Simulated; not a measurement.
C: stiffness from a series of strains

```
CELL_PARAMETERS angstrom
1.23000 0.71014 11.15000
-1.23000 0.71014 11.15000
0.00000 -1.42028 11.15000
ATOMIC_POSITIONS crystal
C 0.05000 0.05000 0.05000
C 0.95000 0.95000 0.95000
C 0.28300 0.28300 0.28300
C 0.71700 0.71700 0.71700
```

Atoms are numbered in the order listed.

The cell is COD entry 1000065, as deposited and not checked against the literature; nothing was relaxed.

Level of theory: DFT, PBE, all-electron LAPW, scalar-relativistic.

Sampling and basis: a Γ-centred 15×15×15 k mesh, Fermi–Dirac smearing of 0.08 eV, basis error target 1 meV/atom, no spin polarisation.

The strain is applied along the Cartesian axes of the cell as listed (the other components stay zero). Fractional coordinates are held (clamped ions).

σ is the change of stress from the unstrained cell, whose pressure is 1.55 GPa (positive in compression); in σ tension is positive, so slopes are stress–strain coefficients at that pressure. In a metal the k mesh adds noise.

Only quantities that a quadratic follows smoothly over the whole series are listed; rougher ones are left out.

| εzz | σzz (GPa) | σxx (GPa) |
| --- | --- | --- |
| -0.0300 | -0.43 | -0.02 |
| -0.0200 | -0.27 | -0.01 |
| -0.0100 | -0.13 | -0.01 |
| 0.0000 | 0.00 | 0.00 |
| 0.0100 | 0.12 | 0.01 |
| 0.0300 | 0.31 | 0.02 |

Fit the series and read off the stiffness at zero strain.

Least-squares fits y = p0 + p1 x + p2 x² to the rows give σzz (GPa): p1 = 12.3, p2 = -68; σxx (GPa): p1 = 0.671, p2 = -5.4e-15. So C33 = 12 GPa and C13 = 1 GPa, for these axes.

One run, at εzz = 0.0200, is withheld. Predict its row.

The fits give 0.22, 0.01; the run gave 0.22, 0.02.

Cost: 7 timed runs behind this (inputs of 4 atoms) took 96 s to 2.9 min of wall time each (median 2.5 min), on one thread of Intel Xeon 6975P-C (Granite Rapids) or Intel Xeon Platinum 8488C (Sapphire Rapids). Launch command: `dft run input.yaml --threads 1 --pin off --max-ram 4096MiB --backend cpu --events-out ev --progress --plain --runs-dir out`. The hosts were shared with other jobs. The program was a development build.
